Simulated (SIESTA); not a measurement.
Crystal: SbAs.

```xyz
2
Lattice="2.0327 1.1736 3.7166 -2.0327 1.1736 3.7166 0.0000 -2.3472 3.7166" Properties=species:S:1:pos:R:3 pbc="T T T"
Sb    0.0000    0.0000    8.5954
As    0.0000    0.0000    2.5544
```

The cell is a database's computed one.

- Program: SIESTA 5.4.2
- Task: relaxation of cell and atoms
- Functional: PBE
- Potentials or basis: PseudoDojo 0.4 standard (PBE files)
- Basis: DZP (energy shift 0.002 Ry)
- Grid cutoff: 750 Ry
- Energy shift: 0.002 Ry
- k mesh: 6 × 6 × 6
- Occupations: fermi-dirac, width 0.05 eV
- Spin: no spin polarisation

At the start: pressure 3.2 GPa; volume 26.60 Å³/atom.

**Question.** How do energy, volume and symmetry change on relaxing?

**Answer.** Over 9 steps the energy falls by 17.9 meV/atom and the volume is 27.42 Å³/atom (+3.1 %); space group R3m (No. 160, to 0.05 Å).

The path:
| step | energy change (eV) | largest force (eV/Å) | pressure (GPa) | volume (Å³) |
| --- | --- | --- | --- | --- |
| 1 | 0.0000 | 0.4383 | 3.20 | 53.20 |
| 2 | -0.0143 | 0.1671 | 2.37 | 53.34 |
| 3 | -0.0191 | 0.0019 | 1.70 | 53.51 |
| 4 | -0.0287 | 0.1043 | 0.45 | 54.45 |
| 5 | -0.0330 | 0.0788 | 0.02 | 55.30 |
| 6 | -0.0328 | 0.1043 | 0.05 | 55.33 |
| 7 | -0.0350 | 0.1057 | 0.19 | 54.96 |
| 8 | -0.0359 | 0.0093 | 0.04 | 54.82 |
| 9 | -0.0359 | 0.0008 | 0.00 | 54.83 |

Final structure:
```
CELL_PARAMETERS angstrom
2.08123 1.20160 3.65441
-2.08123 1.20160 3.65441
0.00000 -2.40320 3.65441
ATOMIC_POSITIONS crystal
Sb 0.76867 0.76867 0.76867
As 0.23125 0.23125 0.23125
```

Caveat: semicore shells carry a single zeta, which can move pressures by several GPa and volumes by a few percent; the basis of atomic orbitals isn't converged, which shifts pressures, moduli and gaps.

Timing: the PBE cell relaxation behind this (2 atoms in its input) took 5.4 min on one thread of Arm Neoverse V1. The command was `siesta SbAs.fdf > SbAs.out 2>&1`. The host was shared with other jobs, which can slow a run.
